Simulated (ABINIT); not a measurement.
# Mn3Si (Fm-3m) in ABINIT: equation of state

How stiff is Mn3Si in PBEsol, and what volume does it want? The cell is scaled to several volumes.

Everything below comes from runs of ABINIT 10.8.3 (patched build). Logs are shortened: lines on timing, memory, paths and dates and some standing lists are left out, and cuts for length are marked. The log counts tension as positive stress, the text compression.

## Step 1: The structure

It takes space group Fm-3m (No. 225, cubic). Conventional cell: a = 5.722 Å, b = 5.722 Å, c = 5.722 Å, α = 90.00°, β = 90.00°, γ = 90.00°. Mn (site symmetry -43m) has 4 Mn at 2.48 Å and 4 Si at 2.48 Å as nearest neighbours. Around Mn (site symmetry m-3m) lie 8 Mn at 2.48 Å. Si (site symmetry m-3m) has 8 Mn at 2.48 Å as nearest neighbours.

## Step 2: Equation of state, PBEsol, collinear spin, ferromagnetic start

The input, run.abi:

```
# Datasets: one volume each
ndtset 7
scalecart1 3*0.9795861087
scalecart2 3*0.9864848297
scalecart3 3*0.9932883884
scalecart4 3*1.0000000000
scalecart5 3*1.0066227096
scalecart6 3*1.0131594038
scalecart7 3*1.0196128224

# Pseudopotentials
pp_dirpath "./"
pseudos "Mn.GGA_PBE-JTH.xml, Si.GGA_PBE-JTH.xml"

# Structure
acell 4.0460650019 4.0460650019 4.0460650019 Angstrom
rprim
     0.0000000000     0.7071067812     0.7071067812
     0.7071067812     0.0000000000     0.7071067812
     0.7071067812     0.7071067812     0.0000000000
ntypat 2
znucl 25 14
natom 4
typat 1 1 1 2
xred
     0.7500000000     0.7500000000     0.7500000000
     0.2500000000     0.2500000000     0.2500000000
     0.5000000000     0.5000000000     0.5000000000
     0.0000000000     0.0000000000     0.0000000000

# Plane-wave basis
ecut 26.0
pawecutdg 48.0
pawxcdev 0

# k points
kptopt 1
ngkpt 8 8 8
nshiftk 1
shiftk 0.0 0.0 0.0

# Exchange and correlation
ixc -116133

# Bands and occupations
nband 33
occopt 3
tsmear 0.05 eV

# Spin
nsppol 2
spinat
     0.0000000000     0.0000000000     4.0000000000
     0.0000000000     0.0000000000     4.0000000000
     0.0000000000     0.0000000000     4.0000000000
     0.0000000000     0.0000000000     0.0000000000

# SCF cycle
nstep 100
tolvrs 1.0e-9

# Output
iomode 3
prtwf 0
prtden 0
prteig 0
prtebands 0
```

Potentials or basis: JTH PAW PBE v2.0.

Started as:

```sh
$ mpirun --bind-to none -np 4 abinit run.abi > log 2>&1
```

run.abo:

```text
.Version 10.8.3 of ABINIT
 DATASET    1 : space group Fm -3 m (#225); Bravais cF (face-center cubic)
================================================================================
 Values of the parameters that define the memory need for DATASET  1.
     intxc =       0    ionmov =       0      iscf =      17    lmnmax =      18
     lnmax =       6     mgfft =      36  mpssoang =       3    mqgrid =    3001
     natom =       4  nloc_mem =       2    nspden =       2   nspinor =       1
    nsppol =       2      nsym =      48    n1xccc =       1    ntypat =       2
    occopt =       3   xclevel =       2
       mpw =        1895          nfft =       46656          nkpt =          29
Pmy_natom=         1
 PAW method is used; the additional fine FFT grid is defined by:
   mgfftf=        48    nfftf =    110592
================================================================================
================================================================================
[... 77 lines left out ...]
================================================================================
 Values of the parameters that define the memory need for DATASET  7.
     intxc =       0    ionmov =       0      iscf =      17    lmnmax =      18
     lnmax =       6     mgfft =      36  mpssoang =       3    mqgrid =    3001
     natom =       4  nloc_mem =       2    nspden =       2   nspinor =       1
    nsppol =       2      nsym =      48    n1xccc =       1    ntypat =       2
    occopt =       3   xclevel =       2
       mpw =        2148          nfft =       46656          nkpt =          29
Pmy_natom=         1
 PAW method is used; the additional fine FFT grid is defined by:
   mgfftf=        50    nfftf =    125000
================================================================================
================================================================================

--------------------------------------------------------------------------------
------------- Echo of variables that govern the present computation ------------
--------------------------------------------------------------------------------
 -outvars: echo values of preprocessed input variables --------
            acell      7.6459547412E+00  7.6459547412E+00  7.6459547412E+00 Bohr
              amu      5.49380500E+01  2.80855000E+01
             ecut      2.60000000E+01 Hartree
              ixc     -116133
           jdtset        1    2    3    4    5    6    7
         kptrlatt        8    0    0      0    8    0      0    0    8
          kptrlen1     5.99189684E+01
          kptrlen2     6.03409469E+01
          kptrlen3     6.07571045E+01
          kptrlen4     6.11676379E+01
          kptrlen5     6.15727334E+01
          kptrlen6     6.19725676E+01
          kptrlen7     6.23673080E+01
            natom           4
            nband          33
           ndtset           7
            ngfft          36      36      36
          ngfftdg1         48      48      48
          ngfftdg2         48      48      48
          ngfftdg3         48      48      48
          ngfftdg4         48      48      48
          ngfftdg5         50      50      50
          ngfftdg6         50      50      50
          ngfftdg7         50      50      50
             nkpt          29
           nspden           2
           nsppol           2
            nstep         100
             nsym          48
           ntypat           2
           occopt           3
        pawecutdg      4.80000000E+01 Hartree
         pawxcdev           0
           prtden           0
        prtebands           0
           prteig           0
            prtwf           0
            rprim1     0.0000000000E+00  6.9267198023E-01  6.9267198023E-01
                       6.9267198023E-01  0.0000000000E+00  6.9267198023E-01
                       6.9267198023E-01  6.9267198023E-01  0.0000000000E+00
            rprim2     0.0000000000E+00  6.9755011263E-01  6.9755011263E-01
                       6.9755011263E-01  0.0000000000E+00  6.9755011263E-01
                       6.9755011263E-01  6.9755011263E-01  0.0000000000E+00
            rprim3     0.0000000000E+00  7.0236095512E-01  7.0236095512E-01
                       7.0236095512E-01  0.0000000000E+00  7.0236095512E-01
                       7.0236095512E-01  7.0236095512E-01  0.0000000000E+00
            rprim4     0.0000000000E+00  7.0710678120E-01  7.0710678120E-01
                       7.0710678120E-01  0.0000000000E+00  7.0710678120E-01
                       7.0710678120E-01  7.0710678120E-01  0.0000000000E+00
            rprim5     0.0000000000E+00  7.1178974407E-01  7.1178974407E-01
                       7.1178974407E-01  0.0000000000E+00  7.1178974407E-01
                       7.1178974407E-01  7.1178974407E-01  0.0000000000E+00
            rprim6     0.0000000000E+00  7.1641188486E-01  7.1641188486E-01
                       7.1641188486E-01  0.0000000000E+00  7.1641188486E-01
                       7.1641188486E-01  7.1641188486E-01  0.0000000000E+00
            rprim7     0.0000000000E+00  7.2097514092E-01  7.2097514092E-01
                       7.2097514092E-01  0.0000000000E+00  7.2097514092E-01
                       7.2097514092E-01  7.2097514092E-01  0.0000000000E+00
          spgroup         225
           spinat      0.0000000000E+00  0.0000000000E+00  4.0000000000E+00
                       0.0000000000E+00  0.0000000000E+00  4.0000000000E+00
                       0.0000000000E+00  0.0000000000E+00  4.0000000000E+00
                       0.0000000000E+00  0.0000000000E+00  0.0000000000E+00
           tolvrs      1.00000000E-09
           tsmear      1.83746611E-03 Hartree
            typat      1  1  1  2
           useylm           1
           xangst1     4.2038937855E+00  4.2038937855E+00  4.2038937855E+00
                       1.4012979285E+00  1.4012979285E+00  1.4012979285E+00
                       2.8025958570E+00  2.8025958570E+00  2.8025958570E+00
                       0.0000000000E+00  0.0000000000E+00  0.0000000000E+00
           xangst2     4.2334996467E+00  4.2334996467E+00  4.2334996467E+00
                       1.4111665489E+00  1.4111665489E+00  1.4111665489E+00
                       2.8223330978E+00  2.8223330978E+00  2.8223330978E+00
                       0.0000000000E+00  0.0000000000E+00  0.0000000000E+00
           xangst3     4.2626971188E+00  4.2626971188E+00  4.2626971188E+00
                       1.4208990396E+00  1.4208990396E+00  1.4208990396E+00
                       2.8417980792E+00  2.8417980792E+00  2.8417980792E+00
                       0.0000000000E+00  0.0000000000E+00  0.0000000000E+00
           xangst4     4.2915000000E+00  4.2915000000E+00  4.2915000000E+00
                       1.4305000000E+00  1.4305000000E+00  1.4305000000E+00
                       2.8610000000E+00  2.8610000000E+00  2.8610000000E+00
                       0.0000000000E+00  0.0000000000E+00  0.0000000000E+00
           xangst5     4.3199213583E+00  4.3199213583E+00  4.3199213583E+00
[... 24 lines left out ...]
                       2.7032532231E+00  2.7032532231E+00  2.7032532231E+00
                       5.4065064463E+00  5.4065064463E+00  5.4065064463E+00
                       0.0000000000E+00  0.0000000000E+00  0.0000000000E+00
            xcart5     8.1634682526E+00  8.1634682526E+00  8.1634682526E+00
                       2.7211560842E+00  2.7211560842E+00  2.7211560842E+00
                       5.4423121684E+00  5.4423121684E+00  5.4423121684E+00
                       0.0000000000E+00  0.0000000000E+00  0.0000000000E+00
            xcart6     8.2164792716E+00  8.2164792716E+00  8.2164792716E+00
                       2.7388264239E+00  2.7388264239E+00  2.7388264239E+00
                       5.4776528477E+00  5.4776528477E+00  5.4776528477E+00
                       0.0000000000E+00  0.0000000000E+00  0.0000000000E+00
            xcart7     8.2688149455E+00  8.2688149455E+00  8.2688149455E+00
                       2.7562716485E+00  2.7562716485E+00  2.7562716485E+00
                       5.5125432970E+00  5.5125432970E+00  5.5125432970E+00
                       0.0000000000E+00  0.0000000000E+00  0.0000000000E+00
             xred      7.5000000000E-01  7.5000000000E-01  7.5000000000E-01
                       2.5000000000E-01  2.5000000000E-01  2.5000000000E-01
                       5.0000000000E-01  5.0000000000E-01  5.0000000000E-01
                       0.0000000000E+00  0.0000000000E+00  0.0000000000E+00
            znucl       25.00000   14.00000

================================================================================

 chkinp: Checking input parameters for consistency, jdtset=   1.

 chkinp: Checking input parameters for consistency, jdtset=   2.
[... 36 lines left out ...]
 getcut: wavevector=  0.0000  0.0000  0.0000  ngfft=  48  48  48
         ecut(hartree)=     48.000   => boxcut(ratio)=   2.05485

--- Pseudopotential description ------------------------------------------------
- pspini: atom type   1  psp file is ./Mn.GGA_PBE-JTH.xml
 Pseudopotential format is: paw10
 basis_size (lnmax)=  6 (lmn_size= 18), orbitals=   0   0   1   1   2   2
 Spheres core radius: rc_sph= 2.11191681
 Shapefunction is SIN type: shapef(r)=[sin(pi*r/rshp)/(pi*r/rshp)]**2
 Radius for shape functions =  1.80270168
 Compensation charge density is not taken into account in XC energy/potential

- pspini: atom type   2  psp file is ./Si.GGA_PBE-JTH.xml
 Pseudopotential format is: paw10
 basis_size (lnmax)=  4 (lmn_size=  8), orbitals=   0   0   1   1
 Spheres core radius: rc_sph= 1.90944987
 Shapefunction is BESSEL type: shapef(r,l)=aa(1,l)*jl(q(1,l)*r)+aa(2,l)*jl(q(2,l)*r)
 Radius for shape functions =  1.60149249
 Compensation charge density is not taken into account in XC energy/potential

   4.61853279E+03                                ecore*ucvol(ha*bohr**3)
--------------------------------------------------------------------------------

================================================================================

--- !BeginCycle
iteration_state: {dtset: 1, }
solver: {iscf: 17, nstep: 100, nline: 4, wfoptalg: 10, }
tolerances: {tolvrs: 1.00E-09, }
...
[... 1484 lines left out ...]
 Cartesian components of stress tensor (hartree/bohr^3)
  sigma(1 1)=  1.06669776E-03  sigma(3 2)=  0.00000000E+00
  sigma(2 2)=  1.06669776E-03  sigma(3 1)=  0.00000000E+00
  sigma(3 3)=  1.06669776E-03  sigma(2 1)=  0.00000000E+00

 scprqt:  WARNING -
  nstep=  100 was not enough SCF cycles to converge;
  density residual=  2.764E-01 exceeds tolvrs=  1.000E-09

--- !ResultsGS
iteration_state: {dtset: 7, }
comment   : Summary of ground state results
lattice_vectors:
- [  0.0000000,   5.5125433,   5.5125433, ]
- [  5.5125433,   0.0000000,   5.5125433, ]
- [  5.5125433,   5.5125433,   0.0000000, ]
lattice_lengths: [   7.79591,    7.79591,    7.79591, ]
lattice_angles: [ 60.000,  60.000,  60.000, ] # degrees, (23, 13, 12)
lattice_volume:   3.3503180E+02
convergence: {deltae:  1.236E-03, res2:  2.764E-01, residm:  1.031E-04, diffor: null, }
etotal    :  -3.18250307E+02
entropy   :   0.00000000E+00
fermie    :   3.31459019E-01
cartesian_stress_tensor: # hartree/bohr^3
- [  1.06669776E-03,   0.00000000E+00,   0.00000000E+00, ]
[... 143 lines left out ...]
-Cartesian components of stress tensor (GPa)         [Pressure= -3.1383E+01 GPa]
- sigma(1 1)=  3.13833317E+01  sigma(3 2)=  0.00000000E+00
- sigma(2 2)=  3.13833317E+01  sigma(3 1)=  0.00000000E+00
- sigma(3 3)=  3.13833317E+01  sigma(2 1)=  0.00000000E+00

== END DATASET(S) ==============================================================
================================================================================

 -outvars: echo values of variables after computation  --------
            acell      7.6459547412E+00  7.6459547412E+00  7.6459547412E+00 Bohr
           etotal1    -3.1827527068E+02
           etotal2    -3.1827404502E+02
           etotal3    -3.1827196909E+02
           etotal4    -3.1826912533E+02
           etotal5    -3.1826559492E+02
           etotal6    -3.1826143687E+02
           etotal7    -3.1825030716E+02
            fcart1     4.9650066656E-32 -4.9650066656E-32  4.9650066656E-32
                      -1.4895019997E-31  1.4895019997E-31 -1.4895019997E-31
                       4.9650066656E-32 -4.9650066656E-32  4.9650066656E-32
                       4.9650066656E-32 -4.9650066656E-32  4.9650066656E-32
            fcart2    -2.5883997318E-31  3.6977139025E-32  2.5883997318E-31
                       8.6279991059E-32 -1.2325713008E-32 -8.6279991059E-32
                       8.6279991059E-32 -1.2325713008E-32 -8.6279991059E-32
                       8.6279991059E-32 -1.2325713008E-32 -8.6279991059E-32
            fcart3    -1.0405094516E-31 -4.2844506832E-32  1.8973995883E-31
                      -7.9568369832E-32  1.2853352050E-31 -1.7749867116E-31
[... 66 lines left out ...]
                       1.4305000000E+00  1.4305000000E+00  1.4305000000E+00
                       2.8610000000E+00  2.8610000000E+00  2.8610000000E+00
                       0.0000000000E+00  0.0000000000E+00  0.0000000000E+00
           xangst5     4.3199213583E+00  4.3199213583E+00  4.3199213583E+00
                       1.4399737861E+00  1.4399737861E+00  1.4399737861E+00
                       2.8799475722E+00  2.8799475722E+00  2.8799475722E+00
                       0.0000000000E+00  0.0000000000E+00  0.0000000000E+00
           xangst6     4.3479735814E+00  4.3479735814E+00  4.3479735814E+00
                       1.4493245271E+00  1.4493245271E+00  1.4493245271E+00
                       2.8986490543E+00  2.8986490543E+00  2.8986490543E+00
                       0.0000000000E+00  0.0000000000E+00  0.0000000000E+00
           xangst7     4.3756684274E+00  4.3756684274E+00  4.3756684274E+00
                       1.4585561425E+00  1.4585561425E+00  1.4585561425E+00
                       2.9171122849E+00  2.9171122849E+00  2.9171122849E+00
                       0.0000000000E+00  0.0000000000E+00  0.0000000000E+00
             xred      7.5000000000E-01  7.5000000000E-01  7.5000000000E-01
                       2.5000000000E-01  2.5000000000E-01  2.5000000000E-01
                       5.0000000000E-01  5.0000000000E-01  5.0000000000E-01
                       0.0000000000E+00  0.0000000000E+00  0.0000000000E+00
 Calculation completed.
```

It took 24 min on 4 MPI ranks of Arm Neoverse V2, shared host; peak memory 0.84 GiB.

Results:

| Item | Value |
| --- | --- |
| Equilibrium volume | outside the volumes run |

Energy against volume, from the lowest point:
| volume (Å³/atom) | energy (meV/atom) |
| --- | --- |
| 11.007 | 0.00 |
| 11.241 | 8.34 |
| 11.475 | 22.46 |
| 11.709 | 41.81 |
| 11.943 | 65.82 |
| 12.177 | 94.11 |
| 12.412 | 169.82 |

Caveat: the PAW data sets were made with another functional, which shifts forces and pressure a little.
